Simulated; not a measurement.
Runs of the program on InBi. The structure is tetragonal, space group P4/nmm (No. 129). The conventional cell has a = 4.959 Å, b = 4.959 Å, c = 4.840 Å, α = 90.00°, β = 90.00°, γ = 90.00°. Around Bi (site symmetry 4mm) lie 4 In at 3.12 Å. In (site symmetry -4m2) is surrounded by 4 Bi at 3.12 Å and 4 In at 3.51 Å.

| task | level | spin | cell | k mesh | cutoff (eV) | points for each segment of the path | mesh quality | gap on the mesh (eV) | pressure (GPa) | relaxed volume (Å³/atom) | largest force (eV/Å) |
| --- | --- | --- | --- | --- | --- | --- | --- | --- | --- | --- | --- |
| single point | B3LYP | off | as given | 3 × 3 × 3 | 420 | - | coarse | none | 3.5 | - | 0.40 |
| band structure | r2SCAN | off | as given | 6 × 6 × 6 | 500 | 14 | not flagged | none | 0.8 | - | (a) |
| relaxation of cell and atoms | revPBE | off | relaxed | 6 × 6 × 6 | 420 | - | not flagged | - | 0.0 | 32.08 | - |
| band structure | revPBE | off | as given | 6 × 6 × 6 | 420 | 14 | not flagged | none | 3.1 | - | 0.17 |
| band structure | PBEsol | SOC, no magnetisation | as given | 5 × 5 × 5 | 420 | 14 | not flagged | none | 0.0 | - | 0.05 |
| relaxation of cell and atoms | RPBE | off | relaxed | 6 × 6 × 6 | 420 | - | not flagged | - | 0.0 | 32.49 | - |
| band structure | HSE06 | off | as given | 3 × 3 × 3 | 420 | 4 | coarse | none | 0.1 | - | (b) |
| band structure | BLYP | off | as given | 6 × 6 × 6 | 420 | 14 | not flagged | none | 5.7 | - | 0.05 |

Alike in all rows: potentials or basis built-in PAW; smearing fermi-dirac 0.05 eV.

Problem. Fill in the values left out.

Solution. (a) 0.25; (b) 0.28.

Caveats: some runs use coarse meshes; the PAW data sets come from PBE, with cores solved anew for the run's functional, which leaves a small shift of forces and pressure; spin-orbit coupling is left out, which moves the levels of the heavy elements (some runs); the thresholds are loose for stress (some runs); the plane-wave basis is chosen anew once the cell has moved, so the energies of steps on either side of that aren't comparable (some runs).

A k mesh can miss the band edges, and rows without SOC leave out spin-orbit coupling on Bi, In.

A gap of «none» marks a metal or a gap under the smearing width.

Runs at the PBE level aren't shown here.

Run times: 8 timed runs behind this (inputs of 4 atoms) took 4 s to 1.9 min of wall time each (median 8.7 s), on 2 threads of AMD EPYC 9R45 (Zen 5). For example: BLYP band structure, 4 s; revPBE band structure, 5.2 s; revPBE cell relaxation, 7.9 s; RPBE cell relaxation, 9.4 s; PBEsol band structure with spin-orbit coupling, 44 s; HSE06 band structure, 1.9 min. Launch command: `dft run input.yaml --threads 2 --pin off --max-ram 5632MiB --backend cpu --events-out ev --progress --plain --runs-dir out`. The times give a sense of scale, and aren't a controlled comparison. The hosts were shared, and the program was a development build.
